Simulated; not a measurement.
# WC: a single-point run

Wanted: field gradients for WC.

Computed with an electronic-structure code (DFT, PBE, plane-wave PAW, default files, scalar-relativistic, frozen cores, unless a step's input says otherwise).

## 1. Starting point

The structure is hexagonal, space group P-6m2 (No. 187). The conventional cell has a = 2.898 Å, b = 2.898 Å, c = 2.831 Å, α = 90.00°, β = 90.00°, γ = 120.00°. W (site symmetry -6m2) has 6 C at 2.19 Å as nearest neighbours. C (site symmetry -6m2) is surrounded by 6 W at 2.19 Å.

Structure file:

```cif
data_structure
_symmetry_space_group_name_H-M 'P 1'
_symmetry_Int_Tables_number 1
_cell_length_a 2.8982
_cell_length_b 2.8982
_cell_length_c 2.8314
_cell_angle_alpha 90.000
_cell_angle_beta 90.000
_cell_angle_gamma 120.000
_cell_volume 20.60
loop_
_atom_site_label
_atom_site_type_symbol
_atom_site_fract_x
_atom_site_fract_y
_atom_site_fract_z
_atom_site_occupancy
W1 W 0.00000 0.00000 0.00000 1
C1 C 0.66667 0.33333 0.50000 1
```

## 2. Running it

Input file input.yaml:

```yaml
crystal:
  lattice:
    - [2.8982, 0.0, 0.0]
    - [-1.4491, 2.5099148252, 0.0]
    - [0.0, 0.0, 2.8314]
  atoms:
    - { symbol: W, position: [0.0, 0.0, 0.0], spin: 2.0 }
    - { symbol: C, position: [0.6666666667, 0.3333333333, 0.5] }
magnetization:
  spin_polarized: true
kpoints:
  mp_grid: { grid: [18, 18, 16] }
scf:
  occupations: { method: fermi_dirac, width: 0.05 }
  mixing: { algorithm: broyden, beta: 1.0, ndim: 1, preconditioner: none }
  max_iter: 50
hamiltonian:
  xc: pbe
  pseudopotentials: { kind: paw, frozen_core: stored }
output:
  forces: true
  stress: true
  populations: true
  efg: {}
```

Launch:

```bash
$ dft run input.yaml --threads 1 --pin off --max-ram 3072MiB --backend cpu --events-out ev --progress --plain --runs-dir out
```

**Question.** How will this run end, and is anything wrong with its input?

The run converged and reported no error, with warnings (gradients without spin orbit, seeded moment not kept, stability check not made). Its log warns: «the starting moments were not kept: the SCF closed with an absolute magnetisation of 2.2e-6 μB, where they sum to 2 μB in size (1 site). That is at most 0.1 of that sum ...»

In the input, scf.mixing.algorithm is broyden; scf.mixing.beta is 1.0; scf.mixing.ndim is 1; scf.mixing.preconditioner is none. What could go wrong: mixing too aggressive. Here it converged all the same; such a setting changes the road, not the converged state. Several mixing settings were changed at once, so this run can't tell how much each is to blame.

To check: delete scf.mixing.algorithm, scf.mixing.beta, scf.mixing.ndim and scf.mixing.preconditioner (the default then holds).

Of two timed runs behind this (inputs of 2 atoms), the shorter took 80 s of wall time and the longer 1.8 min, on one thread of Intel Xeon at 2.5 GHz (Skylake/Cascade Lake). The hosts were shared, so the times are rough. The program was a development build.
